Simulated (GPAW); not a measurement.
Ta2CN:

```
CELL_PARAMETERS angstrom
3.14677 0.00000 0.00000
0.00000 3.14677 0.00000
0.00000 0.00000 4.45770
ATOMIC_POSITIONS crystal
Ta 0.50000 0.50000 0.50000
Ta 0.00000 0.00000 0.00000
N 0.50000 0.50000 0.00000
C 0.00000 0.00000 0.50000
```

The cell comes from a database or a generator and needn't be the stable form of this composition.

```yaml
Program: GPAW 26.7.0
Task: single point
Functional: PBEsol
Potentials_or_basis: PAW data sets generated in the run's folder for this functional
Cutoff: 800 eV
Basis: pw
k_mesh: 8 × 8 × 6
Occupations: fermi-dirac, width 0.05 eV
Spin: no spin polarisation
```

On this cell: pressure -10.1 GPa; largest force under 0.003 eV/Å; band gap on the k mesh none (metal or under the smearing width).

The same run follows on a disturbed copy (atoms moved at random, drawn with an rms of 0.05 Å):

```
CELL_PARAMETERS angstrom
3.14677 0.00000 0.00000
0.00000 3.14677 0.00000
0.00000 0.00000 4.45770
ATOMIC_POSITIONS crystal
Ta 0.51353 0.50333 0.50020
Ta 0.00263 0.01421 0.00434
N 0.50680 0.49791 0.00964
C 0.00518 0.99215 0.50419
```

Q: What does the disturbed cell give?

A: The energy (extrapolated to zero smearing) moves by +8.2 meV/atom; pressure -9.6 GPa; largest force 0.570 eV/Å; band gap on the k mesh none (metal or under the smearing width).

Forces on the atoms (eV/Å):
```
Ta  -0.347 -0.335  0.303
Ta   0.162 -0.526 -0.053
N   -0.093  0.371 -0.325
C    0.278  0.490  0.074
```

Stress tensor (GPa, compression positive):
```
 -9.43   0.02  -0.01
  0.02  -9.30   0.08
 -0.01   0.08 -10.06
```

Timing: of two timed runs behind this (PBEsol single point; inputs of 4 atoms), the shorter took 87 s of wall time and the longer 4.5 min, on one thread of Arm Neoverse V2. The hosts were shared with other jobs, which can slow a run.
